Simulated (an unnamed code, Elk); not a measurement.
## unnamed-code LAPW against Elk on Hf

```
Hf
1.0
     3.19670    0.00000    0.00000
    -1.59835    2.76842    0.00000
     0.00000    0.00000    5.05780
Hf
2
Direct
  0.33333 0.66667 0.25000
  0.66667 0.33333 0.75000
```

Atom numbers follow the list: Hf1, Hf2.

The cell is COD entry 9008501, as deposited and not checked against the literature; nothing was relaxed.

No spin–orbit coupling, which matters for the heavy atoms here.

Levels of theory: DFT, PBE, all-electron LAPW, scalar-relativistic (unnamed code); DFT, PBE, all-electron APW+lo, Dirac cores, scalar-relativistic bands (Elk 11.2.3 with local patches).

For LAPW: a Γ-centred 13×13×7 k mesh, Fermi–Dirac smearing of 0.05 eV, basis error target 0.5 meV/atom, no spin polarisation. Elk uses a Γ-centred 12×12×7 k mesh, Fermi–Dirac smearing of 0.0544 eV, R·Kmax = 8 on the mean sphere radius, lmax = 10.

Levels are in eV from the Fermi level of each run, named by the unnamed code's filling and matched by band index.

Task: Give the gap or its absence and band levels at some symmetry points as each program finds them.

Result: Gap: none: bands cross the Fermi level, a metal.
```json
{"quantity": "third level below zero at M (0.500, 0.000, 0.000)", "unnamed code": "-2.755", "Elk": "-2.762", "difference": "-0.007"}
{"quantity": "highest filled level at M (0.500, 0.000, 0.000)", "unnamed code": "-0.812", "Elk": "-0.816", "difference": "-0.004"}
{"quantity": "lowest empty level at M (0.500, 0.000, 0.000)", "unnamed code": "0.780", "Elk": "0.779", "difference": "-0.001"}
{"quantity": "third empty level at M (0.500, 0.000, 0.000)", "unnamed code": "1.668", "Elk": "1.668", "difference": "0.000"}
{"quantity": "third level below zero at A (0.000, 0.000, 0.500)", "unnamed code": "-11.775", "Elk": "-11.790", "difference": "-0.015"}
{"quantity": "highest filled level at A (0.000, 0.000, 0.500)", "unnamed code": "-5.404", "Elk": "-5.413", "difference": "-0.009"}
{"quantity": "lowest empty level at A (0.000, 0.000, 0.500)", "unnamed code": "0.147", "Elk": "0.144", "difference": "-0.003"}
{"quantity": "third empty level at A (0.000, 0.000, 0.500)", "unnamed code": "1.058", "Elk": "1.057", "difference": "-0.001"}
{"quantity": "third level below zero at K (0.333, 0.333, 0.000)", "unnamed code": "-1.807", "Elk": "-1.812", "difference": "-0.005"}
{"quantity": "highest filled level at K (0.333, 0.333, 0.000)", "unnamed code": "-1.450", "Elk": "-1.455", "difference": "-0.005"}
{"quantity": "lowest empty level at K (0.333, 0.333, 0.000)", "unnamed code": "0.365", "Elk": "0.362", "difference": "-0.003"}
{"quantity": "third empty level at K (0.333, 0.333, 0.000)", "unnamed code": "2.041", "Elk": "2.042", "difference": "+0.001"}
```

Task: How closely do the listed levels (all under 8 eV) agree, and where least?

Result: On average within 4 meV; the largest difference is 15 meV, for the third level below zero at A (0.000, 0.000, 0.500). Mesh, smearing or basis can differ between the runs, so the differences give a measure of numerical error and don't rank the programs.

Wall time of the runs with 2 atoms in the input: unnamed code, 24 s on one thread (processor not recorded). Some hosts were shared, so the times are rough. The unnamed code was a development build.
